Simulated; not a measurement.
Input of a run:

input.yaml

```yaml
crystal:
  lattice:
    - [0.0, 2.179, 2.179]
    - [2.179, 0.0, 2.179]
    - [2.179, 2.179, 0.0]
  atoms:
    - { symbol: Si, position: [0.0, 0.0, 0.0] }
    - { symbol: C, position: [0.75, 0.75, 0.75] }
hamiltonian:
  xc: rpbe
  pseudopotentials: { kind: paw }
kpoints:
  mp_grid: { grid: [10, 10, 10] }
  band_path:
    path:
      - [[0.0, 0.0, 0.0], [0.5, 0.0, 0.5], [0.5, 0.25, 0.75], [0.375, 0.375, 0.75], [0.0, 0.0, 0.0], [0.5, 0.5, 0.5], [0.625, 0.25, 0.625], [0.5, 0.25, 0.75], [0.5, 0.5, 0.5], [0.375, 0.375, 0.75]]
      - [[0.625, 0.25, 0.625], [0.5, 0.0, 0.5]]
    npoints: 14
scf:
  occupations: { method: fermi_dirac, width: 0.05 }
  n_extra_bands: 6
output:
  forces: true
  stress: true
  eigenvalues: true
  fatbands: false
  write_density: true
  write_potential: true
  elf: true
  volumetric_format: npy
```

Potentials or basis: built-in PAW.

Command:

```sh
$ dft run input.yaml --threads 2 --pin off --max-ram 5632MiB --backend cpu --events-out ev --progress --plain --runs-dir out
```

(1) What does it give for the band gap along the path?

(2) Estimate the band gap on the k mesh.

(3) Estimate the pressure.

Answers

(1) 1.37 eV, indirect (least direct gap 4.56 eV).

(2) 1.37 eV, indirect (least direct gap 4.56 eV).

(3) 6.5 GPa.

Caveat: the PAW data sets come from PBE, with cores solved anew for the run's functional, which leaves a small shift of forces and pressure.

**Experimental background.**

From “Insight into the structural, elastic and electronic properties of a new orthorhombic 6O-SiC polytype”, 2020, pmc:7200658, for a bulk crystal of SiC: band gap 2.4 eV (indirect).

Measured gap of SiC: 2.4 eV (indirect; quoted in “Insight into the structural, elastic and electronic properties of a new orthorhombic 6O-SiC polytype”, 2020, pmc:7200658). This calculation gives 1.37 eV (-1.03 eV). The value is that of RPBE, without temperature or zero-point motion. Semilocal functionals fall short of measured gaps as a rule.

Timing: the RPBE band structure behind this (2 atoms in its input) took 2 s on 2 threads of Intel Xeon at 2.7 GHz, with a peak memory of 0.31 GiB. The host was shared, so the time is rough. The program was a development build.
